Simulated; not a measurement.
## TiSe: frozen-core PAW against all-electron methods

```xyz
4
Lattice="3.5590 0.0000 0.0000 -1.7795 3.0822 0.0000 0.0000 0.0000 6.2200" Properties=species:S:1:pos:R:3 pbc="T T T"
Ti    0.0000    0.0000    0.0000
Ti    0.0000    0.0000    3.1100
Se    0.0000    2.0548    1.5550
Se    1.7795    1.0274    4.6650
```

Atom numbers follow the list: Ti1, Ti2, Se3, Se4.

Conventional cell: a = 3.559 Å, b = 3.559 Å, c = 6.220 Å, α = 90.00°, β = 90.00°, γ = 120.00°. Around Ti (atom 1) lie 6 Se at 2.58 Å. Se (atom 3) is surrounded by 6 Ti at 2.58 Å.

The cell comes from COD entry 9008919, which wasn't checked; take it as a given geometry.

All numbers are computed: DFT, PBE, PAW with the program's default frozen-core files, scalar-relativistic; DFT, PBE, all-electron PAW with datasets made for the crystal, scalar-relativistic; DFT, PBE, all-electron LAPW, scalar-relativistic.

For PAW: a Γ-centred 12×12×6 k mesh, Fermi–Dirac smearing of 0.08 eV, cutoff 420 eV, no spin polarisation. The crystal-made all-electron datasets (AE datasets) take a cutoff of 260 eV at this cell. LAPW targets a basis error of 1 meV/atom. The runs share mesh, smearing and spin set-up. Plane-wave (PAW) pressures include the program's estimate of the Pulay term.

Stress and pressure are positive in compression.

In a metal, gradients converge slowly with the k mesh: the values move by tens of per cent from one mesh to another, at times in sign, so only the comparison on one mesh counts.

Levels count from the Fermi level.

```
                             quantity     PAW  AE datasets    LAPW
                       pressure (GPa)    4.68         4.67    4.67
                      stress xx (GPa)    1.48         1.46    1.46
                      stress zz (GPa)   11.09        11.07   11.08
       highest filled level at L (eV)  -1.047       -1.048  -1.048
         lowest empty level at L (eV)   1.216        1.217   1.216
       highest filled level at A (eV)  -3.417       -3.416  -3.416
         lowest empty level at A (eV)   0.092        0.092   0.092
field gradient Vzz at Ti1 (10²¹ V/m²)   -2.92        -2.86       –
field gradient Vzz at Se3 (10²¹ V/m²)    1.39         1.41       –
```

PAW's pressure differs from the LAPW value by about 0.01 GPa or less.

Cost: 3 timed runs behind this (inputs of 4 atoms) took 29 to 39 s of wall time each, on one thread (processor not recorded). The program was a development build.
